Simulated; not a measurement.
**YN: stiffness from a series of strains**

```
CELL_PARAMETERS angstrom
0.00000 2.43850 2.43850
2.43850 0.00000 2.43850
2.43850 2.43850 0.00000
ATOMIC_POSITIONS crystal
Y 0.00000 0.00000 0.00000
N 0.50000 0.50000 0.50000
```

Atom numbers follow the list: Y1, N2.

The geometry is COD entry 9008768, unchecked; take it as a test cell.

Level of theory: DFT, LDA, all-electron LAPW, scalar-relativistic.

Numerical set-up: a Γ-centred 11×11×11 k mesh, Fermi–Dirac smearing of 0.03 eV, basis error target 1 meV/atom, no spin polarisation.

The strain is applied along the Cartesian axes of the cell as listed (γ is the engineering shear, twice εxy = εyz = εzx). Fractional coordinates are held (clamped ions).

σ is the change of stress from the unstrained cell, whose pressure is -5.94 GPa (positive in compression); in σ tension is positive, so slopes are stress–strain coefficients at that pressure.

Only quantities that a quadratic follows smoothly over the whole series are listed; rougher ones are left out.

```tsv
γ	σxy (GPa)
-0.0200	-2.43
0.0000	0.00
0.0100	1.29
0.0200	2.64
```

Fit the series and read off the stiffness at zero strain.

Least-squares fits y = p0 + p1 x + p2 x² to the rows give σxy (GPa): p1 = 127, p2 = 270. So C44 (clamped ions) = 127 GPa.

One run, at γ = -0.0100, is withheld. Predict its row.

The fits give -1.24; the run gave -1.24.

Cost: 5 timed runs behind this (inputs of 2 atoms) needed 14 to 28 s of wall time each (median 25 s), on one thread of Arm Neoverse V1 or Arm Neoverse V2. Launch command: `dft run input.yaml --threads 1 --pin off --max-ram 3072MiB --backend cpu --events-out ev --progress --plain --runs-dir out`. The hosts were shared with other jobs. The program was a development build.
